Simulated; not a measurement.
## A run on C that went wrong

Intended: C, r2SCAN, plane waves and PAW. The input:

```yaml
crystal:
  lattice:
    - [1.22804797, -2.12706182, 0.0]
    - [1.22804797, 2.12706182, 0.0]
    - [0.0, 0.0, 7.17326776]
  atoms:
    - { symbol: C, position: [0.08337946, 0.91662054, 0.7531376] }
    - { symbol: C, position: [0.58337946, 0.41662054, 0.2468624] }
    - { symbol: C, position: [0.91662054, 0.08337946, 0.2468624] }
    - { symbol: C, position: [0.41662054, 0.58337946, 0.7531376] }
basis:
  ecutwfc: 110
kpoints:
  mp_grid: { grid: [18, 18, 6] }
hamiltonian:
  xc: r2scan
scf:
  occupations: { method: gaussian, width: 0.1 }
  max_iter: 73
output:
  forces: true
  stress: true
  eigenvalues: true
```

Command:

```bash
dft run input.yaml --threads 1 --pin off --max-ram 2560MiB --backend cpu --events-out ev --progress --plain --runs-dir out
```

The program printed (HF is the Harris–Foulkes energy, dr2 the density residual in eV):

```text
Warning: basis.ecutwfc = 110 eV is below the records' recommended 500 eV, and the density's cutoff is lower with it unless basis.ecutrho_ratio is high enough to keep the records' density cutoff: compare with a run at a higher cutoff
Pseudopotential: C, paw, valence charge 4, recommended cutoff 500 eV (meta_gga)
Crystal: 4 atoms, lattice volume = 37.475 Å³
Basis set: ecut = 110 eV, 97 PW (Γ), exchange–correlation on 36×36×100 points (64 copies of the dense FFT grid, shifted against one another)
Bands: 12, of which v1, the nominal top of the filled ones, is band 8 counted from 1 (7 counted from 0)
Symmetry: 8 space group operations
Space group: Cmme (ITA 67), of the structure as read, at distance tolerance 3.3e-5 Å
k-points: 364 of 1944
PAW frozen core: C, regenerated for the run's functional (the file was generated under x = pbe(κ = 0.804, μ = 0.2195), c = pbe(β = 0.0667))
Initial density: superposition of atomic densities, corrected by the library's trained network
SCF iter   1: HF=-978.512504 eV  Δρ=1.61e-1  dr2=5.12e0  dr2_τ=3.05e-1
SCF iter   2: HF=-977.823740 eV  Δρ=9.30e-2  dr2=1.76e0  dr2_τ=1.92e-2
SCF iter   3: HF=-977.273567 eV  Δρ=2.81e-3  dr2=3.99e-3  dr2_τ=3.13e-5
SCF iter   4: HF=-977.279291 eV  Δρ=6.16e-4  dr2=1.52e-4  dr2_τ=8.07e-6
SCF iter   5: HF=-977.279279 eV  Δρ=8.60e-5  dr2=4.74e-6  dr2_τ=3.68e-8
SCF iter   6: HF=-977.279285 eV  Δρ=8.05e-5  dr2=1.53e-5  dr2_τ=6.88e-8
SCF iter   7: F=-977.279281 eV  HF=-977.279281 eV  Δρ=6.45e-6  dr2=5.95e-8  dr2_τ=2.52e-10
SCF 1 converged in 7 iterations: F = -977.279281 eV  dr2 = 5.95e-8
SCF converged after 7 iterations
Free energy (F): -977.279281 eV
E sigma→0 (E₀):  -977.279161 eV
Entropy (-TS):   -0.000239 eV (-0.060 meV/atom)
Fermi energy:    8.102356 eV
--- Forces (eV/Å), atoms counted from 1 ---
  atom   1  C      0.00000000     0.01754701    -0.04295230
  atom   2  C      0.00000000     0.01754701     0.04295230
  atom   3  C     -0.00000000    -0.01754701     0.04295230
  atom   4  C     -0.00000000    -0.01754701    -0.04295230
--- Stress (GPa, compression-positive) ---
       25.497085      -0.000000       0.000000
       -0.000000      24.616745      -0.000000
        0.000000      -0.000000      -1.629096
  P = ⅓ Tr σ = 16.1616 GPa (161.616 kbar)
```

**Question.** The run finished without an error. What is wrong all the same?

**Answer.** The fault is a cutoff far under the potentials' need. The plane waves can't represent the pseudo-wavefunctions. The cure is the recommended cutoff.

Fix (which also takes the iteration limit of the reference run):

```diff
 basis:
-  ecutwfc: 110
+  ecutwfc: 500
 scf:
-  max_iter: 73
```

With the mended input the run converges and gives a pressure of -0.12 GPa, a largest force of 0.023 eV/Å, a gap on the mesh of 0.03 eV. The faulty run's energy lay 7.35 eV per atom higher.

The mended run took 11 s on 1 thread of Intel(R) Xeon(R) 6975P-C (Granite Rapids), with other jobs on the host, peak memory 0.55 GiB.

This form isn't the element's structure at ambient conditions.